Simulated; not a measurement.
Method: DFT PBE, scalar-relativistic, plane waves, PAW. Settings: cutoff 420 eV, Γ-centred meshes no coarser than 0.19 Å⁻¹ for metals and 0.3 Å⁻¹ for insulators (2π included), Gaussian smearing.

All energies are static (0 K, no zero-point motion). Larger cells and other orderings weren't all tried, so the list isn't exhaustive. For metals, differences of a few meV/atom aren't resolved. Magnetic atoms first started from parallel or listed moments, and other orders weren't tried. The functional can misorder magnetic and non-magnetic phases.

3 distinct structures were compared, and only named types are asked about.

(1) Which is lower for Fe₃B, the A15 or the BiF3 (D0_3) structure, and by how much?

Results:

(1) The BiF3 (D0_3) structure, by 33 meV/atom. It takes 9.4 Å³/atom against 9.8.

Timing: 5 of the runs behind this (PBE cell relaxation) took 12 s to 12 min of wall time each (median 88 s), on 1 to 4 threads of Arm Neoverse V2 or Intel Xeon Platinum 8488C (Sapphire Rapids), where recorded. Some shared hosts; development build.
